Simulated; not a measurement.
**SiB6: the effect of functional**

The system is SiB6.

```
CELL_PARAMETERS angstrom
4.13000 0.00000 0.00000
0.00000 4.13000 0.00000
0.00000 0.00000 4.13000
ATOMIC_POSITIONS crystal
Si 0.00000 0.00000 0.00000
B 0.50000 0.50000 0.79000
B 0.50000 0.50000 0.21000
B 0.50000 0.79000 0.50000
B 0.79000 0.50000 0.50000
B 0.50000 0.21000 0.50000
B 0.21000 0.50000 0.50000
```

Alike in all runs:

* Program: an electronic-structure code
* Task: projected density of states
* Potentials or basis: built-in PAW
* k mesh: 7 × 7 × 7
* Occupations: fermi-dirac, width 0.05 eV
* Spin: no spin polarisation

Q: One run gave: gap on the mesh 0.52 eV; pressure -1.9 GPa; largest force 2.35 eV/Å. Which functional did it use?
A. r2SCAN
B. PBEsol
C. BLYP
D. LDA
E. RPBE

A: D.

```csv
functional,cutoff,gap on the mesh (eV),pressure (GPa),largest force (eV/Å)
PBE,420 eV,0.50,4.0,2.67
LDA,420 eV,0.52,-1.9,2.35
PBEsol,420 eV,0.48,1.7,2.62
RPBE,420 eV,0.50,6.8,2.82
revPBE,420 eV,0.49,6.2,2.79
BLYP,420 eV,0.51,7.3,2.59
r2SCAN,500 eV,0.55,3.6,2.64
```

Caveats: odd divisions of the mesh miss points on the zone boundary, where band edges often lie, so the gap on the mesh can be too wide; the density of states is complete only up to the lowest level of the last band computed; the PAW data sets come from PBE, with cores solved anew for the run's functional, which leaves a small shift of forces and pressure (some runs); forces of over 1 eV/Å show positions far from the minimum, so gaps and moduli don't describe the material at rest (some runs); the potentials were made for another functional, which shifts forces and pressure (some runs).

A k mesh can miss the band edges.

Not every run made on this cell is shown here.

Cost: 7 timed runs behind this (inputs of 7 atoms) took 2.4 to 5.5 s of wall time each (median 2.6 s), on 4 threads of Arm Neoverse V1. Launch command: `dft run input.yaml --threads 4 --pin off --max-ram 11264MiB --backend cpu --events-out ev --progress --plain --runs-dir out`. The hosts were shared with other jobs. The program was a development build.
